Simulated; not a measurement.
**SiO2 (Cristobalite): single point with PBE**

The system is SiO2 (Cristobalite).

```
CELL_PARAMETERS angstrom
4.98200 0.00000 0.00000
0.00000 4.98200 0.00000
0.00000 0.00000 6.96300
ATOMIC_POSITIONS crystal
Si 0.79897 0.20103 0.75000
Si 0.70103 0.70103 0.50000
Si 0.20103 0.79897 0.25000
Si 0.29897 0.29897 0.00000
O 0.10347 0.23989 0.82187
O 0.26011 0.60347 0.07187
O 0.89653 0.76011 0.32187
O 0.73989 0.39653 0.57187
O 0.60347 0.26011 0.92813
O 0.76011 0.89653 0.67813
O 0.39653 0.73989 0.42813
O 0.23989 0.10347 0.17813
```

```json
{"Program": "unnamed code", "Task": "single point", "Functional": "PBE", "Potentials or basis": "built-in PAW", "Cutoff": "420 eV (not typed: the program's choice for these potentials)", "k mesh": "6 × 6 × 4", "Occupations": "gaussian, width 0.014 eV", "Spin": "no spin polarisation"}
```

```
Pressure               : 6.3 GPa
Largest force          : 0.409 eV/Å
Band gap on the k mesh : 5.76 eV, direct
```

Forces in eV/Å, atoms in the order of the input:
```
Si   0.100 -0.100  0.000
Si  -0.100 -0.100  0.000
Si  -0.100  0.100  0.000
Si   0.100  0.100  0.000
O    0.094 -0.079 -0.390
O    0.079  0.094 -0.390
O   -0.094  0.079 -0.390
O   -0.079 -0.094 -0.390
O    0.094  0.079  0.390
O    0.079 -0.094  0.390
O   -0.094 -0.079  0.390
O   -0.079  0.094  0.390
```

Stress tensor (GPa, compression positive):
```
6.08 0.00 0.00
0.00 6.08 0.00
0.00 0.00 6.73
```

Levels at points of the mesh, in eV from the valence-band top:
```
              k point  band 30  band 31  band 32  band 33  band 34  band 35
   (0.00, 0.00, 0.00)    -0.27    -0.27     0.00     5.76     8.88     8.88
  (0.00, 0.00, -0.50)    -0.51    -0.39    -0.39     7.00     7.00     9.52
  (0.00, -0.50, 0.00)    -0.65    -0.47    -0.47     7.80     7.80     9.33
 (0.00, -0.50, -0.50)    -0.94    -0.17    -0.17     8.14     8.14     8.97
 (-0.50, -0.50, 0.00)    -0.60    -0.55    -0.55     8.78     8.78     8.91
(-0.50, -0.50, -0.50)    -0.63    -0.63    -0.63     9.29     9.29     9.29
```

Run time: 1.7 s on 4 threads of AMD EPYC 9R45 96-Core Processor (Zen 5), with other jobs on the host, peak memory 0.55 GiB.

Caveat: the pressure holds a Pulay correction of +0.5 GPa for the finite cutoff; the cell was measured hot, at 340 K. As with any semilocal functional, this PBE gap is likely too small.
